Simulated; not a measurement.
SiO2:

```xyz
6
Lattice="4.2332 0.0000 0.0000 0.0000 4.2332 0.0000 0.0000 0.0000 2.6935" Properties=species:S:1:pos:R:3 pbc="T T T"
Si    0.0000    0.0000    0.0000
Si    2.1166    2.1166    1.3467
O     3.4155    0.8177    1.3467
O     1.2989    1.2989    0.0000
O     0.8177    3.4155    1.3467
O     2.9343    2.9343    0.0000
```

The cell comes from a database or a generator and needn't be the stable form of this composition.

| Property | Result |
| --- | --- |
| Program | unnamed code |
| Task | relaxation of cell and atoms |
| Functional | LDA |
| Potentials or basis | built-in PAW |
| Cutoff | 420 eV (not typed: the program's choice for these potentials) |
| k mesh | 6 × 6 × 10 |
| Occupations | fermi-dirac, width 0.05 eV |
| Spin | no spin polarisation |

At the start: volume 8.04 Å³/atom.

Q: How do energy, volume and symmetry change on relaxing?

A: It ends after 8 steps and the volume is 7.66 Å³/atom (-4.8 %); space group P4_2/mnm (No. 136, to 0.05 Å).

The path:
| step | energy change (eV) | largest force (eV/Å) | volume (Å³) |
| --- | --- | --- | --- |
| 1 | 0.0000 | 0.1387 | 48.27 |
| 2 | -0.0773 | 0.0010 | 47.26 |
| 3 | -0.1195 | 0.0559 | 45.97 |
| 4 | -0.1191 | 0.0221 | 46.05 |
| 5 | -0.1192 | 0.0016 | 46.04 |
| 6 | -0.1036 | 0.0025 | 46.04 |
| 7 | -0.1046 | 0.0002 | 45.95 |
| 8 | -0.1039 | 0.0003 | 45.95 |

Final structure:
```xyz
6
Lattice="4.1550 0.0000 0.0000 0.0000 4.1550 0.0000 0.0000 0.0000 2.6615" Properties=species:S:1:pos:R:3 pbc="T T T"
Si    0.0000    0.0000    0.0000
Si    2.0775    2.0775    1.3307
O     3.3472    0.8078    1.3307
O     1.2697    1.2697    0.0000
O     0.8078    3.3472    1.3307
O     2.8853    2.8853    0.0000
```

Caveat: the plane-wave basis is chosen anew once the cell has moved, so the energies of steps on either side of that aren't comparable; the pressure holds a Pulay correction of +1.4 GPa for the finite cutoff; the PAW data sets come from PBE, with cores solved anew for the run's functional, which leaves a small shift of forces and pressure.

Time and hardware: the LDA cell relaxation behind this (6 atoms in its input) needed 16 s of wall time on 2 threads of Arm Neoverse V1, with a peak memory of 0.34 GiB. Launch command: `dft run input.yaml --threads 2 --pin off --max-ram 5632MiB --backend cpu --events-out ev --progress --plain --runs-dir out`. The host was shared, and the program was a development build.
